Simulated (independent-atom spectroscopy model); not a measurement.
# SrZrN₂: X-ray fluorescence

Material: SrZrN₂, density 5.874 g/cm³ (from a DFT-relaxed cell). Calculated with the Sherman equation for a thick sample under monochromatic light: primary fluorescence only, ideal detector. Only a fixed set of main lines is modelled (Kα, Kβ; from Sc Lℓ, Lη, Lα, Lβ1-4,6,15, Lγ1-3; from Gd Mα and Mβ, which are rough), and Siegbahn partners within 80 eV are merged at their weighted mean. Lines under 1 keV or 0.3 % are left out.

Conditions: 40 keV photons, incidence 90°, take-off 30° from the surface.

| energy (keV) | assignment | relative intensity | depth (μm) |
| --- | --- | --- | --- |
| 14.142 | Sr Kα1,2 | 94.7 | 31 |
| 15.691 | Zr Kα2 | 51.6 | 38 |
| 15.775 | Zr Kα1 | 100.0 | 39 |
| 15.832 | Sr Kβ1,3 | 19.2 | 39 |
| 16.085 | Sr Kβ2 | 2.5 | 41 |
| 17.662 | Zr Kβ1,3 | 11.2 | 17 |
| 17.969 | Zr Kβ2 | 1.7 | 18 |

The depth is the 1/e sampling depth of each line in this geometry.

**Question.** How do the shares of the listed intensity compare with the atomic fractions?

**Answer.** Zr: 58.5 % of the intensity, 25.0 % of the atoms; Sr: 41.5 % of the intensity, 25.0 % of the atoms. Excitation, fluorescence yield and absorption in the matrix differ from line to line. No peak is listed for N (not excited, outside the range or under the cut).
